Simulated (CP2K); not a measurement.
# SnS (Pnma) in CP2K: settings compared

Aim: see how the results for SnS move with the level of theory and the settings. Levels: PBE, LDA, PBEsol, r2SCAN, TB-mBJ. Tasks: band structure.

All numbers are computed with CP2K 2026.2; they aren't measurements. Logs are shortened: lines on timing, memory, paths and dates and some standing lists are left out, and cuts for length are marked.

**What was measured.**

From “Linear dichroism of the optical properties of SnS and SnSe van der Waals crystals”, 2024, arxiv:2409.17412, for a bulk crystal of SnS: band gap 1.09 eV (indirect) at 300 K; band gap 1.16 eV (indirect) at 20 K.

The results are compared with them further down.

## (1) Starting point

Symmetry: Pnma, No. 62, orthorhombic system. The conventional cell has a = 11.200 Å, b = 3.987 Å, c = 4.334 Å, α = 90.00°, β = 90.00°, γ = 90.00°. Sn (site symmetry m) is surrounded by 3 S at 2.63 to 2.67 Å. S (site symmetry m) has 3 Sn at 2.63 to 2.67 Å as nearest neighbours.

## (2) Band structure, PBE

The input, sns_bands.inp:

```
&GLOBAL
  PROJECT sns_bands
  RUN_TYPE ENERGY_FORCE
  PRINT_LEVEL LOW
&END GLOBAL
&FORCE_EVAL
  METHOD QS
  STRESS_TENSOR ANALYTICAL
  &DFT
    BASIS_SET_FILE_NAME BASIS_MOLOPT_UZH
    POTENTIAL_FILE_NAME POTENTIAL_UZH
    &MGRID
      CUTOFF 450
      REL_CUTOFF 60
      NGRIDS 4
    &END MGRID
    &QS
      METHOD GPW
      EPS_DEFAULT 1.0E-9
    &END QS
    &KPOINTS
      SCHEME MONKHORST-PACK 3 7 6
      GAMMA_CENTERED T
      SYMMETRY T
      SYMMETRY_BACKEND SPGLIB
    &END KPOINTS
    &SCF
      SCF_GUESS ATOMIC
      EPS_SCF 1.0E-6
      MAX_SCF 100
      ADDED_MOS 22
      CHOLESKY OFF
      EPS_EIGVAL 1.0E-7
      &DIAGONALIZATION ON
        ALGORITHM STANDARD
      &END DIAGONALIZATION
      &MIXING ON
        METHOD BROYDEN_MIXING
        ALPHA 0.4
        BETA 1.5
        NBUFFER 8
      &END MIXING
      &SMEAR ON
        METHOD FERMI_DIRAC
        ELECTRONIC_TEMPERATURE [K] 1160.452
      &END SMEAR
    &END SCF
    &XC
      &XC_FUNCTIONAL
        &GGA_X_PBE
        &END GGA_X_PBE
        &GGA_C_PBE
        &END GGA_C_PBE
      &END XC_FUNCTIONAL
    &END XC
    &PRINT
      &KPOINTS ON
      &END KPOINTS
      &MULLIKEN ON
      &END MULLIKEN
      &MO ON
        ENERGIES T
        OCCUPATION_NUMBERS T
        &EACH
          QS_SCF 0
        &END EACH
        ADD_LAST NUMERIC
      &END MO
      &LOWDIN ON
      &END LOWDIN
      &HIRSHFELD ON
        SHAPE_FUNCTION DENSITY
      &END HIRSHFELD
      &BAND_STRUCTURE
        FILE_NAME bands.bs
        ADDED_MOS 2
        &KPOINT_SET
          UNITS B_VECTOR
          NPOINTS 8
          SPECIAL_POINT GAMMA 0.00000000 0.00000000 0.00000000
          SPECIAL_POINT X 0.00000000 0.50000000 0.00000000
          SPECIAL_POINT S 0.00000000 0.50000000 0.50000000
          SPECIAL_POINT Y 0.00000000 0.00000000 0.50000000
          SPECIAL_POINT GAMMA 0.00000000 0.00000000 0.00000000
          SPECIAL_POINT Z 0.50000000 0.00000000 0.00000000
          SPECIAL_POINT U 0.50000000 0.50000000 0.00000000
          SPECIAL_POINT R 0.50000000 0.50000000 0.50000000
          SPECIAL_POINT T 0.50000000 0.00000000 0.50000000
          SPECIAL_POINT Z 0.50000000 0.00000000 0.00000000
        &END KPOINT_SET
        &KPOINT_SET
          UNITS B_VECTOR
          NPOINTS 8
          SPECIAL_POINT Y 0.00000000 0.00000000 0.50000000
          SPECIAL_POINT T 0.50000000 0.00000000 0.50000000
        &END KPOINT_SET
        &KPOINT_SET
          UNITS B_VECTOR
          NPOINTS 8
          SPECIAL_POINT U 0.50000000 0.50000000 0.00000000
          SPECIAL_POINT X 0.00000000 0.50000000 0.00000000
        &END KPOINT_SET
        &KPOINT_SET
          UNITS B_VECTOR
          NPOINTS 8
          SPECIAL_POINT S 0.00000000 0.50000000 0.50000000
          SPECIAL_POINT R 0.50000000 0.50000000 0.50000000
        &END KPOINT_SET
      &END BAND_STRUCTURE
    &END PRINT
  &END DFT
  &SUBSYS
    &CELL
      ABC 11.2000000000 3.9870000000 4.3340000000
      ALPHA_BETA_GAMMA 90.0000000000 90.0000000000 90.0000000000
      PERIODIC XYZ
    &END CELL
    &COORD
      Sn  9.8627200000 2.9902500000 3.8147868000
      Sn  6.9372800000 0.9967500000 1.6477868000
      Sn  4.2627200000 2.9902500000 2.6862132000
      Sn  1.3372800000 0.9967500000 0.5192132000
      S   1.6710400000 2.9902500000 2.2567138000
      S   3.9289600000 0.9967500000 0.0897138000
      S   7.2710400000 2.9902500000 4.2442862000
      S   9.5289600000 0.9967500000 2.0772862000
    &END COORD
    &KIND Sn
      BASIS_SET TZVP-MOLOPT-PBE-GTH-q4
      POTENTIAL GTH-PBE-q4
    &END KIND
    &KIND S
      BASIS_SET TZVP-MOLOPT-PBE-GTH-q6
      POTENTIAL GTH-PBE-q6
    &END KIND
    &PRINT
      &ATOMIC_COORDINATES ON
      &END ATOMIC_COORDINATES
      &CELL ON
      &END CELL
      &SYMMETRY ON
      &END SYMMETRY
    &END PRINT
  &END SUBSYS
  &PRINT
    &FORCES ON
    &END FORCES
    &STRESS_TENSOR ON
    &END STRESS_TENSOR
  &END PRINT
&END FORCE_EVAL
```

Potentials or basis: POTENTIAL_UZH Sn GTH-PBE-q4, S GTH-PBE-q6; TZVP-MOLOPT-PBE-GTH basis.

On the command line:

```console
> OMP_NUM_THREADS=1 mpirun -n 3 cp2k.psmp -i sns_bands.inp -o sns_bands.out
```

sns_bands.out:

```text

 CP2K| version string:                                       CP2K version 2026.2
 CP2K| Input file name                                             sns_bands.inp

 GLOBAL| Force Environment number                                              1
 GLOBAL| Basis set file name                                    BASIS_MOLOPT_UZH
 GLOBAL| Potential file name                                       POTENTIAL_UZH
 GLOBAL| MM Potential file name                                     MM_POTENTIAL
 GLOBAL| Coordinate file name                                      __STD_INPUT__
 GLOBAL| Method name                                                        CP2K
 GLOBAL| Project name                                                  sns_bands
 GLOBAL| Run type                                                   ENERGY_FORCE
 GLOBAL| FFT library                                                       FFTW3
 GLOBAL| Diagonalization library                                       ScaLAPACK
 GLOBAL| Cholesky decomposition library                                ScaLAPACK
 GLOBAL| DGEMM library                                                      BLAS
 GLOBAL| Direct generalized diagonalization requested                          F
 GLOBAL| Matrix multiplication library                                 ScaLAPACK
 GLOBAL| Global print level                                                  LOW
 GLOBAL| Total number of message passing processes                             3
 GLOBAL| Number of threads for this process                                    1
 GLOBAL| CPU model name                          Intel(R) Xeon(R) Platinum 8488C

 CELL| Volume [angstrom^3]:                                           193.532170
 CELL| Vector a [angstrom]:      11.200     0.000     0.000   |a| =    11.200000
 CELL| Vector b [angstrom]:       0.000     3.987     0.000   |b| =     3.987000
 CELL| Vector c [angstrom]:       0.000     0.000     4.334   |c| =     4.334000
 CELL| Angle (b,c), alpha [degree]:                                    90.000000
 CELL| Angle (a,c), beta  [degree]:                                    90.000000
 CELL| Angle (a,b), gamma [degree]:                                    90.000000
 CELL| Numerically orthorhombic:                                             YES
 CELL| Periodicity                                                           XYZ

 CELL_REF| Volume [angstrom^3]:                                       193.532170
 CELL_REF| Vector a [angstrom    11.200     0.000     0.000   |a| =    11.200000
 CELL_REF| Vector b [angstrom     0.000     3.987     0.000   |b| =     3.987000
 CELL_REF| Vector c [angstrom     0.000     0.000     4.334   |c| =     4.334000
 CELL_REF| Angle (b,c), alpha [degree]:                                90.000000
 CELL_REF| Angle (a,c), beta  [degree]:                                90.000000
 CELL_REF| Angle (a,b), gamma [degree]:                                90.000000
 CELL_REF| Numerically orthorhombic:                                         YES
 CELL_REF| Periodicity                                                       XYZ

 GENERATE|  Preliminary Number of Bonds generated:                             0
 GENERATE|  Achieved consistency in connectivity generation.

 *******************************************************************************
 *******************************************************************************
 **            Copyright (C) by CP2K developers group (2000-2026)             **
 *******************************************************************************

 TOTAL NUMBERS AND MAXIMUM NUMBERS

  Total number of            - Atomic kinds:                                   2
                             - Atoms:                                          8
                             - Shell sets:                                     8
                             - Shells:                                        56
                             - Primitive Cartesian functions:                 32
                             - Cartesian basis functions:                    144
                             - Spherical basis functions:                    136

  Maximum angular momentum of- Orbital basis functions:                        2
                             - Local part of the GTH pseudopotential:          0
                             - Non-local part of the GTH pseudopotential:      4

[... 803 lines left out ...]
 MO|     41               0.562484              15.305964               0.000000
 MO|     42               0.577034              15.701906               0.000000
 MO| Sum:                                                              39.999948
 MO| E(Fermi):            0.185277 a.u.          5.041632 eV

 [... the levels of further k-points ...]

 !-----------------------------------------------------------------------------!
                     Mulliken Population Analysis

 #  Atom  Element  Kind  Atomic population                           Net charge
       1     Sn       1          3.357767                              0.642233
       2     Sn       1          3.357767                              0.642233
       3     Sn       1          3.357767                              0.642233
       4     Sn       1          3.357767                              0.642233
       5     S        2          6.642233                             -0.642233
       6     S        2          6.642233                             -0.642233
       7     S        2          6.642233                             -0.642233
       8     S        2          6.642233                             -0.642233
 # Total charge                             40.000000                 -0.000000

 !-----------------------------------------------------------------------------!

 !-----------------------------------------------------------------------------!
                           Hirshfeld Charges

  #Atom  Element  Kind  Ref Charge     Population                    Net charge
      1       Sn     1       4.000          3.790                         0.210
      2       Sn     1       4.000          3.790                         0.210
      3       Sn     1       4.000          3.790                         0.210
      4       Sn     1       4.000          3.790                         0.210
      5       S      2       6.000          6.210                        -0.210
      6       S      2       6.000          6.210                        -0.210
      7       S      2       6.000          6.210                        -0.210
      8       S      2       6.000          6.210                        -0.210

  Total Charge                                                           -0.000
 !-----------------------------------------------------------------------------!

 LOWDIN POPULATION ANALYSIS

 #  Atom  Element  Kind  Atomic population                           Net charge
       1     Sn       1          3.845795                              0.154205
       2     Sn       1          3.844724                              0.155276
       3     Sn       1          3.844724                              0.155276
       4     Sn       1          3.845795                              0.154205
       5     S        2          6.155514                             -0.155514
       6     S        2          6.153967                             -0.153967
       7     S        2          6.153967                             -0.153967
       8     S        2          6.155514                             -0.155514
 # Total charge                             40.000000                 -0.000000

 KPOINTS| Band Structure Calculation
 KPOINTS| Number of k-point sets                                               4
 KPOINTS| Number of added MOs/bands                                            2
 KPOINTS| Number of k-points in set    1                                      73
 KPOINTS| In units of b-vector [2pi/Bohr]
 KPOINTS| Special point     1       GAMMA     0.000000     0.000000     0.000000
 KPOINTS| Special point     2           X     0.000000     0.500000     0.000000
 KPOINTS| Special point     3           S     0.000000     0.500000     0.500000
 KPOINTS| Special point     4           Y     0.000000     0.000000     0.500000
 KPOINTS| Special point     5       GAMMA     0.000000     0.000000     0.000000
 KPOINTS| Special point     6           Z     0.500000     0.000000     0.000000
 KPOINTS| Special point     7           U     0.500000     0.500000     0.000000
 KPOINTS| Special point     8           R     0.500000     0.500000     0.500000
 KPOINTS| Special point     9           T     0.500000     0.000000     0.500000
 KPOINTS| Special point    10           Z     0.500000     0.000000     0.000000
 KPOINTS| Number of k-points in set    2                                       9
 KPOINTS| In units of b-vector [2pi/Bohr]
 KPOINTS| Special point     1           Y     0.000000     0.000000     0.500000
 KPOINTS| Special point     2           T     0.500000     0.000000     0.500000
 KPOINTS| Number of k-points in set    3                                       9
 KPOINTS| In units of b-vector [2pi/Bohr]
 KPOINTS| Special point     1           U     0.500000     0.500000     0.000000
 KPOINTS| Special point     2           X     0.000000     0.500000     0.000000
 KPOINTS| Number of k-points in set    4                                       9
 KPOINTS| In units of b-vector [2pi/Bohr]
 KPOINTS| Special point     1           S     0.000000     0.500000     0.500000
 KPOINTS| Special point     2           R     0.500000     0.500000     0.500000

 ENERGY| Total FORCE_EVAL ( QS ) energy [hartree]            -54.938664794675660

 FORCES| Atomic forces [hartree/bohr]
 FORCES|   Atom     x               y               z               |f|
 FORCES|      1  4.49075025E-03  1.28651457E-08  3.13228019E-03   5.47521845E-03
 FORCES|      2 -4.49075995E-03 -1.31138318E-08  3.13228347E-03   5.47522827E-03
 FORCES|      3  4.49075564E-03  1.38679136E-08 -3.13228403E-03   5.47522506E-03
 FORCES|      4 -4.49073397E-03 -1.41211777E-08 -3.13228630E-03   5.47520859E-03
 FORCES|      5 -3.74567454E-03 -7.26258459E-08  3.55235783E-03   5.16229832E-03
 FORCES|      6  3.74570357E-03  7.28773875E-08  3.55236586E-03   5.16232491E-03
 FORCES|      7 -3.74573187E-03 -7.01029076E-08 -3.55235481E-03   5.16233784E-03
 FORCES|      8  3.74569086E-03  7.03546345E-08 -3.55236219E-03   5.16231315E-03
 FORCES| Sum     6.24639229E-14  1.31832872E-12  2.44428505E-11
 FORCES| Total atomic force                                       2.44784565E-11

 STRESS| Analytical stress tensor [bar]
 STRESS|                        x                   y                   z
 STRESS|      x        3.70686859231E+04   3.57694743462E-03   6.88023444765E-03
 STRESS|      y        3.57694743462E-03   3.56721117452E+04   1.94082442464E-06
 STRESS|      z        6.88023444765E-03   1.94082442464E-06   3.14051049806E+04
 STRESS| 1/3 Trace                                             3.47153008830E+04
 STRESS| Determinant                                           4.15275452333E+13

 STRESS| Eigenvectors and eigenvalues of the analytical stress tensor [bar]
 STRESS|                        1                   2                   3
 STRESS| Eigenvalues   3.14051049806E+04   3.56721117452E+04   3.70686859231E+04
 STRESS|      x          -0.000001214821     -0.000002561230      0.999999999996
 STRESS|      y          -0.000000000454      0.999999999997      0.000002561230
 STRESS|      z           0.999999999999      0.000000000451      0.000001214821
```

Wall time 31 s (3 MPI ranks of Intel Xeon Platinum 8488C (Sapphire Rapids), shared host).

What came out:

* Free energy: -1494.9571 eV
* Pressure: 3.5 GPa
* Largest force: 0.282 eV/Å
* Band gap on the k mesh: 0.97 eV, indirect (least direct gap 1.00 eV)
* Band gap along the path: 0.78 eV, indirect (least direct gap 0.88 eV)
* Mulliken charges: Sn +0.64; S -0.64 e
* Hirshfeld charges: Sn +0.21; S -0.21 e

Forces in eV/Å, atoms in the order of the input:
```
Sn   0.231  0.000  0.161
Sn  -0.231  0.000  0.161
Sn   0.231  0.000 -0.161
Sn  -0.231  0.000 -0.161
S   -0.193  0.000  0.183
S    0.193  0.000  0.183
S   -0.193  0.000 -0.183
S    0.193  0.000 -0.183
```

Levels at the corners of the path, in eV from the valence-band top:
| point | band 18 | band 19 | band 20 | band 21 | band 22 | band 23 |
| --- | --- | --- | --- | --- | --- | --- |
| Γ | -1.19 | -0.79 | -0.52 | 0.92 | 3.10 | 3.29 |
| X | -1.03 | -0.95 | -0.95 | 1.29 | 1.29 | 1.67 |
| S | -2.42 | -1.47 | -1.47 | 2.82 | 2.82 | 3.06 |
| Y | -0.98 | -0.11 | -0.11 | 1.51 | 1.51 | 2.00 |
| Γ | -1.19 | -0.79 | -0.52 | 0.92 | 3.10 | 3.29 |
| Z | -2.15 | -0.61 | -0.61 | 2.68 | 2.68 | 2.97 |
| U | -1.11 | -1.11 | -1.11 | 1.67 | 1.67 | 1.67 |
| R | -1.67 | -1.67 | -1.67 | 2.75 | 2.75 | 2.75 |
| T | -0.78 | -0.07 | -0.07 | 1.48 | 1.48 | 1.96 |
| Z | -2.15 | -0.61 | -0.61 | 2.68 | 2.68 | 2.97 |
| Y | -0.98 | -0.11 | -0.11 | 1.51 | 1.51 | 2.00 |
| T | -0.78 | -0.07 | -0.07 | 1.48 | 1.48 | 1.96 |
| U | -1.11 | -1.11 | -1.11 | 1.67 | 1.67 | 1.67 |
| X | -1.03 | -0.95 | -0.95 | 1.29 | 1.29 | 1.67 |
| S | -2.42 | -1.47 | -1.47 | 2.82 | 2.82 | 3.06 |
| R | -1.67 | -1.67 | -1.67 | 2.75 | 2.75 | 2.75 |

Caveat: Mulliken charges move with the basis; spin-orbit coupling is left out, which moves the levels of the heavy elements; the mesh misses the band edges, which the band path finds closer together; the basis of atomic orbitals isn't converged, which shifts pressures, moduli and gaps.

[end of part 1 of 4]
